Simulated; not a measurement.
The system is In2SbAs.

```
Sb In As
1.0
     2.26983    1.31049    7.40137
    -2.26983    1.31049    7.40137
     0.00000   -2.62098    7.40137
Sb In As
1 2 1
Cartesian
  0.0000 0.0000 13.8707
  0.0000 0.0000 10.9940
  0.0000 0.0000 0.1090
  0.0000 0.0000 2.7814
```

The cell comes from a database or a generator and needn't be the stable form of this composition.

Base run:

| Property | Result |
| --- | --- |
| Program | unnamed code |
| Functional | r2SCAN |
| Potentials or basis | built-in PAW |
| Cutoff | 500 eV (not typed: the program's choice for these potentials) |
| k mesh | 7 × 7 × 7 |
| Occupations | fermi-dirac, width 0.05 eV |
| Spin | no spin polarisation |

Its results: band gap on the k mesh none (metal or under the smearing width); pressure -1.7 GPa; largest force 0.044 eV/Å.

**Question.** The run is repeated on the same cell with these changes: functional from r2SCAN to LDA; cutoff from 500 eV (not typed: the program's choice for these potentials) to 420 eV (not typed: the program's choice for these potentials). What comes out?

**Answer.** Band gap on the k mesh none (metal or under the smearing width); pressure -3.5 GPa; largest force 0.035 eV/Å.

Caveats: spin-orbit coupling is left out, which moves the levels of the heavy elements; the PAW data sets come from PBE, with cores solved anew for the run's functional, which leaves a small shift of forces and pressure.

Wall time of the runs with 4 atoms in the input: LDA band structure, 44 s; r2SCAN band structure, 46 s. They ran on 2 threads of Arm Neoverse V2. Launch command: `dft run input.yaml --threads 2 --pin off --max-ram 5632MiB --backend cpu --events-out ev --progress --plain --runs-dir out`. Each time covers all that its run computed. The hosts were shared with other jobs. The program was a development build.
